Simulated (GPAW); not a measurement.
SiO2: relaxation of cell and atoms with PBEsol

SiO2:

```
Si O
1.0
     4.23317    0.00000    0.00000
     0.00000    4.23317    0.00000
     0.00000    0.00000    2.69349
Si O
2 4
Direct
  0.00000 0.00000 0.00000
  0.50000 0.50000 0.50000
  0.80684 0.19316 0.50000
  0.30684 0.30684 0.00000
  0.19316 0.80684 0.50000
  0.69316 0.69316 0.00000
```

The cell comes from a database or a generator and needn't be the stable form of this composition.

```
Program             : GPAW 26.7.0
Task                : relaxation of cell and atoms
Functional          : PBEsol
Potentials or basis : PAW data sets generated in the run's folder for this functional
Cutoff              : 800 eV
Basis               : pw
k mesh              : 4 × 4 × 7
Occupations         : fermi-dirac, width 0.05 eV
Spin                : no spin polarisation
Maxiter             : 150
Optimizer           : BFGS
Fmax                : 0.02 eV/Å
Max steps           : 60
Convergence         : density=1e-05 forces=0.0001
```

- Relaxed volume: 7.95 Å³/atom
- Relaxed cell: a = 4.209 Å, b = 4.209 Å, c = 2.693 Å, α = 90.00°, β = 90.00°, γ = 90.00°
- Space group after relaxing (to 0.05 Å): P4_2/mnm (No. 136)
- Energy gained by relaxing: 0.9 meV/atom
- Ionic steps: 8
- Pressure after relaxing: 0.1 GPa
- Largest force after relaxing: 0.014 eV/Å
- Band gap on the k mesh: 5.17 eV, direct

Forces on the atoms (eV/Å):
```
Si   0.000  0.000  0.000
Si   0.000  0.000  0.000
O   -0.010  0.010  0.000
O   -0.010 -0.010  0.000
O    0.010 -0.010  0.000
O    0.010  0.010  0.000
```

The path:
```
step  energy change (eV)  largest force (eV/Å)  pressure (GPa)  volume (Å³)
   1              0.0000                0.0597           -2.81        48.27
   2             -0.0010                0.0409           -2.59        48.22
   3             -0.0043                0.0651           -0.54        47.81
   4             -0.0046                0.0441           -0.23        47.77
   5             -0.0048                0.0096            0.24        47.71
   6             -0.0048                0.0153            0.26        47.71
   7             -0.0051                0.0259            0.21        47.70
   8             -0.0051                0.0136            0.10        47.71
```

Final structure:
```cif
data_structure
_symmetry_space_group_name_H-M 'P 1'
_symmetry_Int_Tables_number 1
_cell_length_a 4.2093
_cell_length_b 4.2093
_cell_length_c 2.6926
_cell_angle_alpha 90.000
_cell_angle_beta 90.000
_cell_angle_gamma 90.000
_cell_volume 47.71
loop_
_atom_site_label
_atom_site_type_symbol
_atom_site_fract_x
_atom_site_fract_y
_atom_site_fract_z
_atom_site_occupancy
Si1 Si 0.00000 0.00000 0.00000 1
Si2 Si 0.50000 0.50000 0.50000 1
O1 O 0.80601 0.19399 0.50000 1
O2 O 0.30601 0.30601 0.00000 1
O3 O 0.19399 0.80601 0.50000 1
O4 O 0.69399 0.69399 0.00000 1
```

Levels at points of the mesh, in eV from the valence-band top:
| k point | band 13 | band 14 | band 15 | band 16 | band 17 | band 18 | band 19 | band 20 |
| --- | --- | --- | --- | --- | --- | --- | --- | --- |
| (0.00, 0.00, 0.00) | -2.48 | -0.84 | -0.84 | 0.00 | 5.17 | 6.40 | 8.16 | 8.16 |
| (0.50, 0.00, 0.00) | -2.65 | -2.65 | -1.04 | -1.04 | 7.35 | 7.35 | 8.75 | 8.75 |
| (0.50, 0.50, 0.00) | -2.64 | -2.64 | -2.23 | -2.23 | 7.05 | 7.05 | 9.72 | 9.72 |

It took 2.1 min on 1 thread of Intel(R) Xeon(R) 6975P-C (Granite Rapids) (shared host), peak memory 0.28 GiB.

Caveat: the real-space grid changes only in steps as the cell moves. PBEsol gaps usually lie below the measured ones, often by a third to a half.
